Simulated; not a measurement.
# MnPt3 (Pm-3m): exchange couplings and spin waves

Aim: map the magnet MnPt3 (Pm-3m) on a Heisenberg model by the force theorem, and read spin waves, ordering temperature and anisotropy.

Computed with an electronic-structure code (DFT PBE, scalar-relativistic, plane waves, PAW, unless a step's input says otherwise).

### 1 Starting point

The structure is cubic, space group Pm-3m (No. 221). The conventional cell has a = 3.897 Å, b = 3.897 Å, c = 3.897 Å, α = 90.00°, β = 90.00°, γ = 90.00°. Mn (site symmetry m-3m) has 12 Pt at 2.76 Å as nearest neighbours. Pt (site symmetry 4/mmm) has 4 Mn at 2.76 Å and 8 Pt at 2.76 Å as nearest neighbours.

Coordinates:

```xyz
4
Lattice="3.8970 0.0000 0.0000 0.0000 3.8970 0.0000 0.0000 0.0000 3.8970" Properties=species:S:1:pos:R:3 pbc="T T T"
Mn    0.0000    0.0000    0.0000
Pt    0.0000    1.9485    1.9485
Pt    1.9485    0.0000    1.9485
Pt    1.9485    1.9485    0.0000
```

The cell is the deposited one, not relaxed. At PBE, an earlier run found 5.32 GPa for this cell of 14.796 Å³/atom (10×10×10 mesh), a metal on this mesh, moments in the atoms' spheres Mn 3.76; Pt 0.15 μB. The cell is compressed at this level.

### 2 Exchange couplings, spin waves and anisotropy by the force theorem

input.yaml reads:

```yaml
crystal:
  lattice:
    - [3.8969996648, 0.0, 0.0]
    - [0.0, 3.8969996648, 0.0]
    - [0.0, 0.0, 3.8969996648]
  atoms:
    - { symbol: Mn, position: [0.0, 0.0, 0.0], spin: 4.13 }
    - { symbol: Pt, position: [0.0, 0.5, 0.5] }
    - { symbol: Pt, position: [0.5, 0.0, 0.5] }
    - { symbol: Pt, position: [0.5, 0.5, 0.0] }
basis:
  ecutwfc: 420
  ecutrho_ratio: 4
kpoints:
  mp_grid: { grid: [8, 8, 8] }
  band_path:
    path:
      - [[0.0, 0.0, 0.0], [0.0, 0.5, 0.0], [0.5, 0.5, 0.0], [0.0, 0.0, 0.0], [0.5, 0.5, 0.5], [0.0, 0.5, 0.0]]
      - [[0.5, 0.5, 0.5], [0.5, 0.5, 0.0]]
    npoints: 6
hamiltonian:
  xc: pbe
scf:
  occupations: { method: gaussian, width: 0.05 }
  lower_state_search: "off"
output:
  forces: true
  stress: true
  eigenvalues: true
  populations: true
  eigenstates:
    nscf_kmesh: { grid: [8, 8, 8] }
    top_band: c74
    exchange_couplings: { magnetic: [{ site: 0 }] }
    magnetocrystalline_anisotropy: {}
magnetization:
  spin_polarized: true
checkpoint:
  read: start.run
  write: ck
  compress: false
  write_wavefunctions: false
  write_every: 100000
```

The run starts from a saved state of the same cell, the folder start.run.

Command:

```console
> dft run input.yaml --threads 4 --pin off --max-ram 9216MiB --backend cpu --events-out ev --progress --plain --runs-dir out
```

Standard output:

```text
Warning: checkpoint.read: spin seed differs: saved 6e5b20edff2c…, current 0aacccf7cc57…; the loaded state replaces the seed-built initial guess (but the starting_ns of a DFT+U solve that opens without the state's occupation matrices), so the run may converge into the producing seed's basin, or, where the symmetry group that follows from this deck's starting moments and starting_ns does not hold the saved magnetisation, lose that magnetisation at its first build. Where atoms have moved since the state was saved, this difference can also decide whether moments are moved with them. A self-consistent run of this deck without the state starts from its starting moments and, under a DFT+U term, its starting_ns
Warning: RAYON_NUM_THREADS=4 ignored (pool sized by the plan → 4); use --threads N
Engine: dft, x86_64-unknown-linux-gnu
Pseudopotentials: kind: paw
Pseudopotential: Mn, paw, valence charge 15, recommended cutoff 420 eV (normal), Mn.paw
Pseudopotential: Pt, paw, valence charge 18, recommended cutoff 420 eV (normal), Pt.paw
Functional definition: PBE
  parameter kappa = 0.804
  parameter beta = 0.06672455060314922
  exchange = pbe_x(kappa = kappa, mu = beta*pi^2/3)
  correlation = pbe_c(beta = beta)
Crystal: 4 atoms, lattice volume = 59.182 Å³
Basis set: ecut = 420 eV, 1189 PW (Γ), exchange–correlation on 54×54×54 points (8 copies of the dense FFT grid, shifted against one another)
Bands: 44, of which v1, the nominal top of the filled ones, is band 35 counted from 1 (34 counted from 0)
Symmetry: 48 space group operations
Space group: Pm-3m (ITA 221), of the structure as read, at distance tolerance 3.9e-5 Å
Magnetic group: BNS 221.92 (UNI 1594), of the structure as read, at distance tolerance 3.9e-5 Å
k-points: 35 of 512
Non-local potential: Mn, projectors of the file, l = 0: 3, l = 1: 2, l = 2: 3, l = 3: 1
Non-local potential: Pt, projectors of the file, l = 0: 3, l = 1: 2, l = 2: 2, l = 3: 1
PAW form: soft (Blöchl's): semilocal exchange-correlation on the pseudo side does not see the compensation charge
PAW one-centre angular grid: Mn, 590 points (default); XC on 64 Gauss nodes
PAW one-centre angular grid: Pt, 590 points (default); XC on 64 Gauss nodes
Initial density: read from a saved state, or passed on in memory by an earlier SCF of this step, an earlier step, the calling program or the single point that the run made first
Stability of the state it starts from, as read at its close in the collinear treatment: not read negative (Ritz values of 1 − χ₀K, real part plus size of imaginary part, from 0.96 to 1.1, by its mixing steps under the symmetry group of the SCF that read it); its run was given moments
Starting moments: Σ|m| = 4.13 μB on 1 of 4 sites; this step starts from the density that it was given
Initial wavefunctions: pseudopotential atomic-orbital guess
Functional: x = pbe(κ = 0.804, μ = 0.2195149727645171), c = pbe(β = 0.06672455060314922)
iter 1 solved again at ethr=8.48e-6 eV; its pass at ethr=3.10e-3 eV (dr2=5.85e-3 eV) is discarded
SCF iter   1: F=—  HF=-41469.263688 eV  |F-HF|=—  |Δ(HF+E_count)|=         —  Δρ=1.71e-3 (↑1.71e-3 ↓1.24e-3)  dr2=5.54e-3  dr2_m=8.18e-5  M=4.199 μB ∫|m|=4.444 μB  β_m=0.30  ethr=8.48e-6  ⟨swp⟩=2.3  Hψ=16275  notcnv=0
preconditioner: auto → Kerker (q_TF=auto, 2.799 Å⁻¹)  [metal: Δε(μ)=0.027 eV  Ē_g=8.639 eV  σ=0.050 eV  W_gap=0.29  n_scr=26 (ndim 8)  ℏωp=29.4 eV  f_vac=0.000  D(μ)=1.60/eV (n_scr^D=6)]
spin=Collinear: Kerker preconditioning applied to the charge; magnetization (m = ρ↑ − ρ↓) channel mixes plain (no charge-response kernel on spin).
SCF iter   2: F=—  HF=-41469.263099 eV  |F-HF|=—  |Δ(HF+E_count)|=   5.89e-4  Δρ=8.66e-4 (↑8.66e-4 ↓5.65e-4)  dr2=5.38e-4  dr2_m=3.32e-5  M=4.195 μB ∫|m|=4.442 μB  β_m=0.33  ethr=8.02e-6  ⟨swp⟩=1.9  Hψ=3370  notcnv=0
SCF iter   3: F=—  HF=-41469.263007 eV  |F-HF|=—  |Δ(HF+E_count)|=   9.28e-5  Δρ=5.64e-4 (↑5.64e-4 ↓3.47e-4)  dr2=2.34e-4  dr2_m=2.10e-5  M=4.194 μB ∫|m|=4.442 μB  β_m=0.46  ethr=7.80e-7  ⟨swp⟩=1.6  Hψ=3537  notcnv=0
SCF iter   4: F=—  HF=-41469.262970 eV  |F-HF|=—  |Δ(HF+E_count)|=   3.62e-5  Δρ=1.93e-4 (↑1.15e-4 ↓1.93e-4)  dr2=2.48e-5  dr2_m=4.23e-6  M=4.192 μB ∫|m|=4.442 μB  β_m=0.67  ethr=3.39e-7  ⟨swp⟩=2.5  Hψ=4509  notcnv=0
SCF iter   5: F=—  HF=-41469.262970 eV  |F-HF|=—  |Δ(HF+E_count)|=   8.11e-7  Δρ=8.55e-5 (↑8.55e-5 ↓2.63e-5)  dr2=6.89e-6  dr2_m=5.44e-7  M=4.192 μB ∫|m|=4.442 μB  β_m=0.77  ethr=3.59e-8  ⟨swp⟩=2.1  Hψ=4754  notcnv=0
SCF iter   6: F=—  HF=-41469.262969 eV  |F-HF|=—  |Δ(HF+E_count)|=   9.57e-7  Δρ=1.79e-5 (↑1.79e-5 ↓4.82e-6)  dr2=2.66e-7  dr2_m=3.31e-8  M=4.192 μB ∫|m|=4.442 μB  β_m=0.88  ethr=9.98e-9  ⟨swp⟩=1.5  Hψ=3321  notcnv=0
SCF iter   7: F=-41469.262969 eV  HF=-41469.262969 eV  |F-HF|=4.02e-9  |Δ(HF+E_count)|=   3.50e-8  Δρ=1.92e-6 (↑1.05e-6 ↓1.92e-6)  dr2=5.10e-9  dr2_m=2.39e-10  M=4.192 μB ∫|m|=4.441 μB  ethr=1.45e-10  ⟨swp⟩=4.0  Hψ=9504  notcnv=0
SCF 1 converged in 7 iterations: F = -41469.262969 eV  dr2 = 5.10e-9
NSCF: frozen V_eff on 38 k-points
NSCF: frozen V_eff on 35 k-points
Magnetocrystalline anisotropy: 0 of 35 k-points coupled
Magnetocrystalline anisotropy: 35 of 35 k-points coupled
Exchange couplings: 0 of 2 parts done
Exchange couplings: 1 of 2 parts done
Exchange couplings: 0 of 3 parts done
Exchange couplings: 1 of 3 parts done
Exchange couplings: 2 of 3 parts done
SCF converged after 7 iterations
Magnetization: 4.1920 μB (36.5960 up, 32.4040 down)
Absolute magnetization: 4.4439 μB (∫|ρ↑−ρ↓|, with the PAW one-centre terms)
Spin contamination: 0.1976 ħ² per cell (⟨S²⟩ above its minimum at these occupations)
Per-site moments (μB) at R_I (Å): [(3.761199816366514, 1.1366828918204854), (0.14318994100522428, 1.1366828918204854), (0.14318994100522378, 1.1366828918204854), (0.14318994100522406, 1.1366828918204854)]
Free energy (F): -41469.262969 eV
Harris-Foulkes:  -41469.262969 eV  (|F-HF|=4.02e-9)
Internal energy: -41469.260983 eV  (E = F + TS)
E sigma→0 (E₀):  -41469.261976 eV
Entropy (-TS):   -0.001986 eV (-0.497 meV/atom)
Fermi energy:    21.493795 eV
--- Per-component energies (eV) ---
  E_band       = -625.794071
  E_kinetic    = 2216.056157
  E_local      = -6247.262694  (includes V_loc(G=0)·N_el)
  E_nonlocal   = 845.000019
  E_hartree    = 2392.308790
  E_xc         = -899.727156
  E_vxc        = -1054.954192  (∫ρ·V_xc dr)
  E_paw        = -29665.303964  (= ΣΔE_a)
  E_vpaw       = -1169.251040  (= ΣTr[D̂ρ^β])
  E_aug_tail   = 0.000549  (compensation charges beyond the density's cutoff)
  E_ewald      = -10110.332684
  E_smearing   = -0.001986  (= −TS)
  E_closure    = -0.000000  (closes the sum)
  Σ components = -41469.262969   (vs F -41469.262969, Δ=0.00e0)
--- Forces (eV/Å), atoms counted from 1 ---
  atom   1  Mn    -0.00000000     0.00000000     0.00000000
  atom   2  Pt     0.00000000    -0.00000000    -0.00000000
  atom   3  Pt     0.00000000    -0.00000000    -0.00000000
  atom   4  Pt     0.00000000    -0.00000000     0.00000000
  max |Σ_I F_I| component: 1.13e-28 eV/Å
--- Stress (GPa, compression-positive) ---
        5.090085      -0.000000       0.000000
        0.000000       5.090085       0.000000
        0.000000       0.000000       5.090085
  P = ⅓ Tr σ = 5.0901 GPa (50.901 kbar)
--- Band table (eV; the first three rows and the last of 70) ---
  k-point 0 ↑: bands = ["-77.0074", "-76.9709", "-76.9709", "-59.4675", "-31.4105", "-31.4105", "-31.4105", "-31.1689", "-31.1689", "-31.1689", "-31.0689", "-31.0689", "-31.0689", "-28.2054", "-28.2054", "-28.2054", "11.7392", "14.5112", "15.1320", "15.1320", "15.3341", "15.3341", "15.3341", "18.1639", "18.1639", "18.1639", "19.9064", "19.9064", "21.1178", "21.1178", "21.3334", "21.3334", "21.3334", "21.6051", "22.0761", "22.0761", "22.0761", "23.2900", "23.2900", "23.2900", "29.9315", "29.9315", "31.6799", "32.5563"]
  k-point 1 ↑: bands = ["-77.0061", "-76.9721", "-76.9709", "-59.4675", "-31.4032", "-31.4032", "-31.3981", "-31.1710", "-31.1710", "-31.1694", "-31.0822", "-31.0741", "-31.0741", "-28.2065", "-28.2058", "-28.2058", "11.9423", "14.6417", "15.1927", "15.2927", "15.4083", "15.4542", "15.4542", "18.0480", "18.2458", "18.2458", "19.7873", "19.9494", "20.7231", "20.7231", "20.9285", "21.0373", "21.3313", "21.4316", "21.5174", "21.5174", "22.0766", "22.3728", "24.3609", "24.3609", "29.8129", "30.1413", "32.1602", "32.6142"]
  k-point 2 ↑: bands = ["-77.0027", "-76.9755", "-76.9709", "-59.4675", "-31.3839", "-31.3839", "-31.3627", "-31.1780", "-31.1780", "-31.1706", "-31.1197", "-31.0861", "-31.0861", "-28.2092", "-28.2068", "-28.2068", "12.5266", "14.9790", "15.3349", "15.6176", "15.7397", "15.8098", "15.8098", "17.7396", "18.4732", "18.4732", "19.4497", "19.5304", "19.5304", "20.0698", "20.4381", "20.6544", "20.6702", "20.8979", "20.8979", "21.0960", "21.3269", "22.0778", "25.9895", "25.9895", "29.5224", "29.6928", "32.0648", "32.0648"]
  k-point 34 ↓: bands = ["-76.8830", "-76.8830", "-76.8830", "-55.3622", "-31.4362", "-31.2193", "-31.2193", "-31.2193", "-31.0021", "-31.0021", "-30.9253", "-30.9253", "-30.9253", "-24.1847", "-24.1847", "-24.1847", "14.8450", "14.8450", "14.8450", "15.0179", "17.7260", "17.7260", "17.7260", "18.7301", "18.7301", "18.7301", "19.4973", "19.4973", "21.1159", "21.1815", "21.1815", "21.1815", "21.7567", "21.7567", "21.7567", "23.4836", "23.4836", "23.4836", "23.9030", "23.9030", "27.4869", "27.4869", "27.4869", "29.9011"]
--- Löwdin populations: 4 sites ---
  site symbol       q [e]    m [muB]
     0     Mn     14.4707     3.8602
     1     Pt     17.9557     0.1344
     2     Pt     17.9557     0.1344
     3     Pt     17.9557     0.1344
  spilling = 0.009597 (of n_electrons = 69.000000)
```

Wall time 3.6 min (4 threads of Intel Xeon at 2.50GHz (Skylake/Cascade Lake), shared host); peak memory 1.7 GiB.

Read off: volume 14.796 Å³/atom, pressure 5.09 GPa, no gap, moments in the atoms' spheres Mn 3.76; Pt 0.14 μB.

The couplings, shell by shell. The energy is minus the sum of J e_i·e_j over ordered pairs of unit vectors, so each pair counts twice and positive J favours parallel moments:

```
atom  partner  distance (Å)  neighbours  J (meV)
 Mn1      Mn1          3.90           6    8.393
 Mn1      Mn1          5.51          12   -1.409
 Mn1      Mn1          6.75           8    2.236
 Mn1      Mn1          7.79           6   -0.980
 Mn1      Mn1          8.71          24    0.375
 Mn1      Mn1          9.55          24    0.364
 Mn1      Mn1         11.02          12    0.382
 Mn1      Mn1         11.69           6    0.038
 Mn1      Mn1         11.69          24    0.118
 Mn1      Mn1         12.32          24    0.007
 Mn1      Mn1         12.93          24   -0.005
 Mn1      Mn1         13.50           8   -0.130
 Mn1      Mn1         14.05          24    0.018
 Mn1      Mn1         14.58          48   -0.062
```

Spin-wave energies at the named points (meV):

```
point   modes
    Γ    0.00
    X   58.12
    M   63.58
    Γ    0.00
    R  151.24
    X   58.12
    R  151.24
    M   63.58
```

Anisotropy by the force theorem, counted from the first direction:

| direction | energy (meV/cell) | spread over meshes (meV/cell) |
| --- | --- | --- |
| (0.00, 0.00, 1.00) | 0.0000 | 0.000 |
| (0.71, 0.71, 0.00) | 0.0016 | 2.953 |
| (0.58, 0.58, 0.58) | 0.0260 | 2.664 |

### 3 What came out

| quantity | value |
| --- | --- |
| strongest shell | Mn–Mn at 3.90 Å, J = 8.393 meV × 6 |
| highest spin wave on the path | 151.2 meV |
| mean-field ordering temperature | 523 K at q = (0.00, 0.00, 0.00) |
| ordering temperature, random-phase (Tyablikov) | 445 K |
| anisotropy | not resolved |

What this shows: The shell that weighs most is Mn–Mn at 3.90 Å and favours parallel moments. No spin-wave energy is negative on the path. For classical moments, mean-field theory puts the ordering at 523 K and the random-phase form, which counts the spin waves, at 445 K. The couplings belong to the order typed, which need not be the compound's real one. The anisotropy, 0.0260 meV per cell, is smaller than its spread over meshes, so no easy axis is named. Spin–orbit coupling enters the anisotropy alone, not the self-consistent state or the couplings.
